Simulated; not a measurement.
Runs of the program on CuO. The structure is orthorhombic, space group Cccm (No. 66). Conventional cell: a = 3.982 Å, b = 4.307 Å, c = 5.156 Å, α = 90.00°, β = 90.00°, γ = 90.00°. Cu (site symmetry 2/m) is surrounded by 4 O at 1.95 Å. O (site symmetry 222) is surrounded by 4 Cu at 1.95 Å. Measurements of this composition are mostly on another form, of space group No. 15.

| level | U | gap on the mesh (eV) | pressure (GPa) |
| --- | --- | --- | --- |
| PBEsol+U | Cu d U = 6 eV | none | -2.7 |
| PBEsol+U | Cu d U = 2 eV | none | (a) |
| PBEsol | - | none | -6.0 |
| PBEsol+U | Cu d U = 8 eV | none | (b) |
| PBEsol+U | Cu d U = 4 eV | none | -3.9 |

Alike in all rows: task density of states; potentials or basis all-electron LAPW, scalar-relativistic; no spin polarisation; cell as given; k mesh 9 × 9 × 5; cutoff (eV) 406; smearing fermi-dirac 0.05 eV; basis error allowed 0.002 eV/atom.

Q: Fill in the values left out.

A: (a) -5.1; (b) -1.2.

Caveats: the run has no spin polarisation; the density of states is complete only up to the lowest level of the last band computed; U is the effective U less J, on atomic orbitals that reach past the spheres (some runs); U without spin polarisation on a metal has little footing (some runs); semilocal functionals often make such compounds metallic where correlation or magnetic order opens a gap, which also shifts bond lengths (some runs).

A gap of «none» marks a metal or a gap under the smearing width.

Run times: 5 timed runs behind this (inputs of 4 atoms) took 17 to 25 s of wall time each (median 24 s), on 2 threads of Arm Neoverse V2. Launch command: `dft run input.yaml --threads 2 --pin off --max-ram 8192MiB --backend cpu --events-out ev --progress --plain --runs-dir out`. The hosts were shared with other jobs. The program was a development build.
